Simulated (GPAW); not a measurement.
# SiC (Moissanite) (P6_3mc) in GPAW: further runs

Aim: see how the results for SiC (Moissanite) move with the level of theory and the settings. Levels: PBE, OLYP+D4, r2SCAN. Tasks: single point, relaxation of cell and atoms.

Everything below comes from runs of GPAW 26.7.0. Logs are shortened: lines on timing, memory, paths and dates and some standing lists are left out, and cuts for length are marked. The log counts tension as positive stress, the text compression.

### Step 1. The structure

The structure is hexagonal, space group P6_3mc (No. 186). The conventional cell has a = 3.076 Å, b = 3.076 Å, c = 5.048 Å, α = 90.00°, β = 90.00°, γ = 120.00°. Si (site symmetry 3m) has 4 C at 1.87 to 1.94 Å as nearest neighbours. C (site symmetry 3m) is surrounded by 4 Si at 1.87 to 1.94 Å.

### Step 2. Single point, PBE

The input, run.py:

```python
from ase.dft.bandgap import bandgap
from ase.io import read, write
from ase.units import GPa
from gpaw import GPAW, PW

atoms = read('POSCAR')

calc = GPAW(mode=PW(500),
            xc='PBE',
            kpts={'size': (7, 7, 4), 'gamma': True},
            occupations={'name': 'fermi-dirac', 'width': 0.05},
            nbands=18,
            convergence={'density': 1e-05, 'energy': 1e-05},
            maxiter=100,
            txt='gpaw.txt')
atoms.calc = calc
energy = atoms.get_potential_energy()
forces = atoms.get_forces()
stress = atoms.get_stress()
calc.write('gs.gpw')
write('result.traj', atoms)
print(f'Energy: {energy:.6f} eV')
print('Forces (eV/A):')
print(forces.round(4))
print('Stress (GPa):', (stress / GPa).round(3))
print('Fermi level:', round(calc.get_fermi_level(), 4), 'eV')
print(f'Gap: {bandgap(calc)[0]:.4f} eV, direct: {bandgap(calc, direct=True)[0]:.4f} eV')
```

The input, POSCAR:

```
SiC
1.0
    3.0760000000      0.0000000000      0.0000000000
   -1.5380000000      2.6638941420      0.0000000000
    0.0000000000      0.0000000000      5.0480000000
Si C
2 2
Direct
    0.6666666667      0.3333333333      0.5000000000
    0.3333333333      0.6666666667      0.0000000000
    0.6666666667      0.3333333333      0.8850000000
    0.3333333333      0.6666666667      0.3850000000
```

Potentials or basis: GPAW PAW data sets (gpaw-data 1.2.1), pw.

Command:

```console
OMP_NUM_THREADS=1 python run.py
```

gpaw.txt:

```text
__  _  _
 | _ |_)|_||  |
 |__||  | ||/\| - 26.7.0

Input parameters:
  mode=PW(ecut=500.0),
  convergence={'density': 1e-05, 'energy': 1e-05},
  kpts=MonkhorstPack(size=(7, 7, 4), gamma=True),
  maxiter=100,
  nbands=18,
  occupations=Occupations(name='fermi-dirac', width=0.05),
  xc=XC(name='PBE')

Diagonalizing LCAO Hamiltonian
Converting LCAO to pw mode

           C

           Si
        C

        Si

Atoms  # Å, Bohr magnetons
|   | symbol |         x |        y |        z |    initial magnetic moments |
|---|--------|-----------|----------|----------|-----------------------------|
| 0 |     Si |  1.538000 | 0.887965 | 2.524000 | ( 0.0000,  0.0000,  0.0000) |
| 1 |     Si | -0.000000 | 1.775929 | 0.000000 | ( 0.0000,  0.0000,  0.0000) |
| 2 |      C |  1.538000 | 0.887965 | 4.467480 | ( 0.0000,  0.0000,  0.0000) |
| 3 |      C | -0.000000 | 1.775929 | 1.943480 | ( 0.0000,  0.0000,  0.0000) |

Unit cell  # Å
| periodic |         x |        y |        z |  lengths |     angles |
|----------|-----------|----------|----------|----------|------------|
|      yes |  3.076000 | 0.000000 | 0.000000 | 3.076000 |  90.000000 |
|      yes | -1.538000 | 2.663894 | 0.000000 | 3.076000 |  90.000000 |
|      yes |  0.000000 | 0.000000 | 5.048000 | 5.048000 | 120.000000 |

Number of symmetries: 6
Symmetry operations  # r_c * U_cc + t_c -> r_c
|   | kind |            matrix            |
|---|------|------------------------------|
| 0 |  σ   |  1, 1, 0,  0,-1, 0,  0, 0, 1 |
| 1 |  E   |  1, 0, 0,  0, 1, 0,  0, 0, 1 |
| 2 |  C3  |  0, 1, 0, -1,-1, 0,  0, 0, 1 |
| 3 |  σ   |  0,-1, 0, -1, 0, 0,  0, 0, 1 |
| 4 |  σ   | -1, 0, 0,  1, 1, 0,  0, 0, 1 |
| 5 |  C3  | -1,-1, 0,  1, 0, 0,  0, 0, 1 |

BZ-sampling:
  Number of BZ points: 196
  Number of IBZ points: 28

  Monkhorst-Pack size: [7, 7, 4]
  Monkhorst-Pack shift: [0.0, 0.0, 0.125]

K-points  # in reciprocal-cell coordinates
|     |                                coordinates |     weight |
|-----|--------------------------------------------|------------|
|   0 | (  0.00000000,   0.00000000,   0.00000000) | 0.00510204 |
|   1 | (  0.00000000,   0.00000000,   0.25000000) | 0.01020408 |
|   2 | (  0.00000000,   0.00000000,   0.50000000) | 0.00510204 |
|   3 | (  0.14285714,   0.00000000,  -0.25000000) | 0.03061224 |
|   4 | (  0.14285714,   0.00000000,   0.00000000) | 0.03061224 |
|   5 | (  0.14285714,   0.00000000,   0.25000000) | 0.03061224 |
|   6 | (  0.14285714,   0.00000000,   0.50000000) | 0.03061224 |
|   7 | (  0.28571429,  -0.14285714,   0.00000000) | 0.03061224 |
|   8 | (  0.28571429,  -0.14285714,   0.25000000) | 0.06122449 |
|   9 | (  0.28571429,  -0.14285714,   0.50000000) | 0.03061224 |
| ... |                                            |            |
|  27 | (  0.42857143,   0.42857143,   0.50000000) | 0.03061224 |

Plane wave coefficients: 1099
Cutoff: 500.0 eV

Spin-components: 1 (collinear spins)
Bands:           18
Projectors:      20
Spin-degeneracy: 2
Datatype:        complex128

Parallelization:
  kpt:    1
  domain: 1
  band:   1

Density:
  Valence electrons: 16.0
  Components: 1
  Grid points: [16 16 27]
  Charge: 0.0  # |e|

Potential:
  Grid points: [16 16 27]

species:
  Si:
    name:    Silicon
    Z:       14.0
    valence: 4
    core:    10
    charge:  0.0  # [|e|]
    compensation charges:
      type: gauss
      rc: 0.33  # [Å]
      lmax: 2
    cutoffs:
      filter: 1.86  # [Å]
      core: 2.06  # [Å]
    projectors
    | kind |    occ | energy [eV] | rcut [Å] |
    |------|--------|-------------|----------|
    |   3s |  2.000 |     -10.812 |    1.058 |
    |   3p |  2.000 |      -4.081 |    1.058 |
    |    s |        |      16.399 |    1.058 |
    |    p |        |      23.130 |    1.058 |
    |    d |        |       0.000 |    1.058 |

    Using partial waves for Si as LCAO basis

  C:
    name:    Carbon
    Z:       6.0
    valence: 4
    core:    2
    charge:  0.0  # [|e|]
    compensation charges:
      type: gauss
      rc: 0.20  # [Å]
      lmax: 2
    cutoffs:
      filter: 1.14  # [Å]
      core: 1.14  # [Å]
    projectors
    | kind |    occ | energy [eV] | rcut [Å] |
    |------|--------|-------------|----------|
    |   2s |  2.000 |     -13.751 |    0.635 |
    |   2p |  2.000 |      -5.284 |    0.635 |
    |    s |        |      13.461 |    0.635 |
    |    p |        |      21.927 |    0.635 |
    |    d |        |       0.000 |    0.635 |

    Using partial waves for C as LCAO basis

Reference energy: -17827.944731  # eV

eigensolver:
  PPCG
  Converge bands: occupied
  niter=2

density mixing:
  MSR1-Mixer
  Pratt-step length: 0.05
  Maximum mixing coefficient: 0.75
  Old densities: 10
  SVD Regularization: 0.005
  Good broyden scale: 1.0
  Trust region scale: 1.0
  Backstep threshold: 4.0
  History deletion threshold: 6.0
  Fourier metric: weight=20.0, sigma=0.015

occupation numbers:
  Fermi-Dirac:
    width: 0.0500  # eV

poisson solver:
  ecut: 4000.0  # eV

xc functional:
  name: PBE with 2 nearest neighbor stencil

convergence criteria:
- Maximum integral of absolute [dens]ity change: 1e-05 electrons / valence electron
- Maximum [total energy] change in last 3 cyles: 1e-05 eV / valence electron
- Maximum integral of absolute [eigenst]ate change: 4e-08 eV^2 / valence electron
maximum number of iterations: 100

SCF iterations
|iter     | |      energy | eigst |  dens |
|---------|-|-------------|-------|-------|
|iter:   1| |  -33.140565 | -0.15 |       |
|iter:   2| |  -32.387741 | -2.29 | -0.56 |
|iter:   3| |  -29.862578 | -0.98 | -0.61 |
|iter:   4| |  -29.873151 | -2.85 | -1.31 |
|iter:   5| |  -29.879653 | -3.50 | -1.69 |
|iter:   6| |  -29.879783 | -5.48 | -2.67 |
|iter:   7| |  -29.879792c| -6.70 | -3.28 |
|iter:   8| |  -29.879792c| -8.05c| -4.10 |
|iter:   9| |  -29.879792c| -7.52c| -4.44 |
|iter:  10| |  -29.879792c| -8.60c| -5.25c|

Converged in 10 steps
Energy contributions relative to reference atoms: (reference = -17827.944731)

Energy contributions:
  Kinetic:          32.570854
  Coulomb:         -27.247817
  Zero:             -0.048658
  External:          0.000000
  Xc:              -35.154171
  Entropy:          -0.000000
  Spinorbit:         0.000000
  ----------------------------
  Free energy:     -29.879792
  Extrapolated:    -29.879792

dipole moment: (-0.000007, 0.000001, -8.909711)  # |e|*Ang

Fermi level: 10.077
Eigenvalues  # (at kpt = [0.000, 0.000, 0.000])
| band index |      eig [eV] | occ [0-2] |
|------------|---------------|-----------|
|          0 |        -7.183 |     2.000 |
|          1 |        -3.677 |     2.000 |
|          2 |        -0.151 |     2.000 |
|          3 |         6.993 |     2.000 |
|          4 |         6.993 |     2.000 |
|          5 |         8.277 |     2.000 |
[... 8 lines left out ...]
|         14 |        17.246 |     0.000 |
|         15 |        19.921 |     0.000 |
|        ... |               |           |
|         17 |        19.927 |     0.000 |

Gap: 2.627 eV
Transition (v -> c):
  (s=0, k=0, n=7, [0.00, 0.00, 0.00]) -> (s=0, k=22, n=8, [0.43, 0.29, 0.00])
Direct/indirect transitions are different
Direct gap: 4.129 eV
Transition at: (s=0, k=19, n=7, [0.43, 0.00, 0.00])

Forces  # eV/Ang
|        x |       y |        z |
|----------|---------|----------|
| -0.00000 | 0.00000 |  0.76727 |  # Si   0
|  0.00000 | 0.00000 |  0.76727 |  # Si   1
|  0.00000 | 0.00000 | -0.76675 |  # C    2
| -0.00000 | 0.00000 | -0.76718 |  # C    3

Stress tensor  # eV/Ang^3
|         x |         y |         z |
|-----------|-----------|-----------|
| -0.040673 |  0.000000 |  0.000000 |
|  0.000000 | -0.040673 | -0.000000 |
|  0.000000 | -0.000000 | -0.008427 |

# Writing to gs.gpw (mode='')
```

It took 10 s on 1 thread of Arm Neoverse V1, shared host; peak memory 0.14 GiB.

These settings aren't checked as converged: the numbers below hold their error.

Results:

* Free energy: -29.8798 eV
* Pressure: 4.8 GPa
* Largest force: 0.767 eV/Å
* Band gap on the k mesh: 2.63 eV, indirect (least direct gap 4.13 eV)

Caveat: the cutoff is short for stress and forces, so pressures can be off by a GPa or more; an odd mesh through Γ misses points on the zone boundary, where band edges often lie.

### Step 3. Relaxation of cell and atoms, OLYP+D4, target pressure 5 GPa, at which the enthalpy is minimised

The input, run.py:

```python
from ase import Atoms
from ase.calculators.mixing import SumCalculator
from ase.filters import FrechetCellFilter
from ase.io import write
from ase.optimize import BFGS
from ase.units import GPa
from dftd4.ase import DFTD4
from gpaw import GPAW, PW, setup_paths

setup_paths.insert(0, '.')

atoms = Atoms(['Si', 'Si', 'C', 'C'],
              cell=[[3.076, 0.0, 0.0],
                    [-1.538, 2.663894142, 0.0],
                    [0.0, 0.0, 5.048]],
              scaled_positions=[[0.6666666667, 0.3333333333, 0.5],
                                [0.3333333333, 0.6666666667, 0.0],
                                [0.6666666667, 0.3333333333, 0.885],
                                [0.3333333333, 0.6666666667, 0.385]],
              pbc=True)

calc = GPAW(mode=PW(800),
            xc='GGA_X_OPTX+GGA_C_LYP',
            kpts={'size': (7, 7, 4), 'gamma': True},
            occupations={'name': 'fermi-dirac', 'width': 0.05},
            nbands=18,
            convergence={'density': 1e-05, 'energy': 1e-05},
            eigensolver='davidson',
            maxiter=150,
            txt='gpaw.txt')
atoms.calc = SumCalculator([calc, DFTD4(method='olyp')])
opt = BFGS(FrechetCellFilter(atoms, scalar_pressure=5 * GPa), trajectory='relax.traj', logfile='-')
done = opt.run(fmax=0.01, steps=40)
calc.write('gs.gpw')
write('result.traj', atoms)
print('Converged:', done)
print('Cell:', atoms.cell.cellpar().round(4))
print('Volume:', round(atoms.get_volume(), 4))
print(atoms.get_scaled_positions().round(5))
```

Potentials or basis: PAW data sets generated in the run's folder for this functional, pw.

Command:

```console
gpaw-setup -f GGA_X_OPTX+GGA_C_LYP C Si
OMP_NUM_THREADS=1 python run.py
```

Wall time 2.6 min (1 thread of Arm Neoverse V1, shared host); peak memory 0.3 GiB.

The run converged. Its results:

- Free energy: -31.6424 eV
- Relaxed volume: 9.69 Å³/atom
- Relaxed cell: a = 3.010 Å, b = 3.010 Å, c = 4.938 Å, α = 90.00°, β = 90.00°, γ = 120.00°
- Space group after relaxing (to 0.05 Å): P6_3mc (No. 186)
- Energy change on relaxing (the enthalpy is what falls): -19.6 meV/atom
- Ionic steps: 6
- Pressure after relaxing: 5.0 GPa
- Largest force after relaxing: 0.007 eV/Å
- Band gap on the k mesh: 2.59 eV, indirect (least direct gap 4.25 eV)
- Dispersion energy per atom: -0.975 eV

Forces in eV/Å, atoms in the order of the input:
```
Si   0.000  0.000  0.007
Si   0.000  0.000  0.007
C    0.000  0.000 -0.007
C    0.000  0.000 -0.007
```

Step by step:
```tsv
step	energy change (eV)	largest force (eV/Å)	pressure (GPa)	volume (Å³)
1	0.0000	0.7326	-9.51	41.36
2	-0.0468	0.4283	-7.73	40.95
3	-0.0743	0.6005	0.33	39.50
4	-0.0863	0.2998	0.88	39.39
5	-0.0809	0.0124	4.42	38.84
6	-0.0784	0.0074	4.95	38.76
```

Final structure:
```yaml
crystal:
  lattice:
    - [3.01043, 0.00000, 0.00000]
    - [-1.50522, 2.60711, 0.00000]
    - [0.00000, 0.00000, 4.93847]
  atoms:
    - { symbol: Si, position: [0.66667, 0.33333, 0.50463] }
    - { symbol: Si, position: [0.33333, 0.66667, 0.00463] }
    - { symbol: C, position: [0.66667, 0.33333, 0.88037] }
    - { symbol: C, position: [0.33333, 0.66667, 0.38037] }
```

Levels at points of the mesh, in eV from the valence-band top:
```
           k point  band 5  band 6  band 7  band 8  band 9  band 10  band 11  band 12
(0.00, 0.00, 0.00)   -1.36   -0.11    0.00    0.00    5.40     6.95     7.09     7.09
(0.00, 0.00, 0.50)   -0.74   -0.74   -0.74   -0.74    6.51     6.51     7.74     7.74
```

Caveat: the real-space grid changes only in steps as the cell moves; an odd mesh through Γ misses points on the zone boundary, where band edges often lie.

(Continued in part 2 of 3.)
